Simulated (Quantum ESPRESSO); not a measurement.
YSb under changes of volume

One of the cells (29.647 Å³/atom); the others are scaled copies at fixed shape and fractional positions:

```xyz
2
Lattice="0.0000 3.0950 3.0950 3.0950 0.0000 3.0950 3.0950 3.0950 0.0000" Properties=species:S:1:pos:R:3 pbc="T T T"
Sb    0.0000    0.0000    0.0000
Y     3.0950    3.0950    3.0950
```

* Program: Quantum ESPRESSO 7.5
* Functional: r2SCAN
* Potentials or basis: SG15 PBE 1.2
* Cutoff: 952 eV
* Density cutoff: 3810 eV
* k mesh: 6 × 6 × 6
* Occupations: fermi-dirac, width 0.05 eV
* Spin: no spin polarisation

| volume (Å³/atom) | energy over the lowest point (meV/atom) | pressure (GPa) |
| --- | --- | --- |
| 27.868 | ? | ? |
| 28.461 | 5.32 | 2.2 |
| 29.054 | 0.05 | 0.7 |
| 29.647 | 0.00 | -0.7 |
| 30.240 | 4.66 | -1.9 |
| 30.833 | 13.59 | -3.0 |
| 31.426 | 26.37 | -4.0 |

What does the run at 27.868 Å³/atom give?

Energy over the lowest point 16.38 meV/atom; pressure 3.8 GPa.

Worked out: A Birch-Murnaghan fit of order 3 (a polynomial in V^(-2/3)) to the other rows has its minimum at 29.35 Å³/atom with B0 = V·E''(V) = 66 GPa and B' = 4.0. It gives 16.37 meV/atom at 27.868 Å³/atom, against the run's 16.38, and -dE/dV = 3.8 GPa, against 3.8.

Energies are extrapolated to zero smearing.

Caveats: the potentials were made for another functional, which shifts forces and pressure.

Timing: 7 timed runs behind this (r2SCAN single point; inputs of 2 atoms) took 1.8 to 2 min of wall time each (median 1.9 min), on 2 MPI ranks of AMD EPYC 9R45 (Zen 5). Launch command: `OMP_NUM_THREADS=1 mpirun -n 2 pw.x -nk 2 -in pw.in > pw.out`. The hosts were shared, so the times are rough.
